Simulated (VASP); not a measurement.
SnPd3, 4 atoms in the cell. It takes space group Pm-3m (No. 221, cubic). Conventional cell: a = 4.039 Å, b = 4.039 Å, c = 4.039 Å, α = 90.00°, β = 90.00°, γ = 90.00°. Sn (site symmetry m-3m) is surrounded by 12 Pd at 2.86 Å. Pd (site symmetry 4/mmm) is surrounded by 4 Sn at 2.86 Å and 8 Pd at 2.86 Å. 

* Program: VASP 6.6.1
* Task: single point
* Functional: PBE
* Potentials or basis: VASP PAW PBE potentials, release 64 (Sn_d, Pd)
* Cutoff: 520 eV
* k mesh: 10 × 10 × 10
* Occupations: gaussian, width 0.1 eV
* Spin: no spin polarisation
* Dipole correction: no
* Further INCAR settings: ALGO = Fast; EDIFF = 1e-07; NBANDS = 30

Potentials or basis: VASP PAW PBE potentials, release 64 (Sn_d, Pd).

Command:

```sh
$ cat potpaw_PBE.64/Sn_d/POTCAR potpaw_PBE.64/Pd/POTCAR > POTCAR
$ mpirun -np 1 vasp_std > vasp.out
```

Hardware: 1 thread of AMD EPYC 9R14 (Zen 4), on a shared host.

Estimate the wall time of this run.

Wall time 67 s on 1 thread of AMD EPYC 9R14 (Zen 4), on a shared host, peak memory 0.2 GiB. Counts: scf iterations 16, k points 56.
